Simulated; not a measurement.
Mg3Sb2:

```
CELL_PARAMETERS angstrom
4.58200 0.00000 0.00000
-2.29100 3.96813 0.00000
0.00000 0.00000 7.24400
ATOMIC_POSITIONS crystal
Sb 0.66667 0.33333 0.76500
Sb 0.33333 0.66667 0.23500
Mg 0.00000 0.00000 0.00000
Mg 0.66667 0.33333 0.37000
Mg 0.33333 0.66667 0.63000
```

| Property | Result |
| --- | --- |
| Program | unnamed code |
| Task | single point |
| Functional | PBE |
| Potentials or basis | built-in PAW |
| Cutoff | 420 eV (not typed: the program's choice for these potentials) |
| k mesh | 7 × 7 × 4 |
| Occupations | fermi-dirac, width 0.05 eV |
| Spin | no spin polarisation |

On this cell: pressure 0.9 GPa; largest force 0.478 eV/Å; band gap on the k mesh 0.36 eV, indirect (least direct gap 1.17 eV).

The same run follows on a disturbed copy (atoms moved at random, drawn with an rms of 0.05 Å):

```
Sb Mg
1.0
     4.58200    0.00000    0.00000
    -2.29100    3.96813    0.00000
     0.00000    0.00000    7.24400
Sb Mg
2 3
Direct
  0.67979 0.34187 0.76064
  0.33517 0.66624 0.23808
  0.99633 0.01243 0.00115
  0.66180 0.32716 0.36887
  0.32705 0.67493 0.63198
```

Problem. What does the disturbed cell give?

Solution. The energy moves by +9.5 meV/atom; pressure 1.2 GPa; largest force 0.775 eV/Å; band gap on the k mesh 0.39 eV, indirect (least direct gap 1.20 eV).

Forces on the atoms (eV/Å):
```
Sb  -0.365 -0.056  0.682
Sb  -0.071 -0.049 -0.611
Mg   0.035 -0.036 -0.013
Mg   0.044  0.137 -0.165
Mg   0.356  0.005  0.107
```

Stress tensor (GPa, compression positive):
```
 0.85  0.45 -0.31
 0.45  1.09 -0.03
-0.31 -0.03  1.65
```

Caveats: odd divisions of the mesh miss points on the zone boundary, where band edges often lie, so the gap on the mesh can be too wide; spin-orbit coupling is left out, which moves the levels of the heavy elements.

A k mesh can miss the band edges.

Of two timed runs behind this (PBE single point; inputs of 5 atoms), the shorter took 5.4 s of wall time and the longer 30 s, on 2 threads of Intel Xeon at 2.7 GHz. Launch command: `dft run input.yaml --threads 2 --pin off --max-ram 5120MiB --backend cpu --events-out ev --progress --plain --runs-dir out`. The hosts were shared with other jobs. The program was a development build.
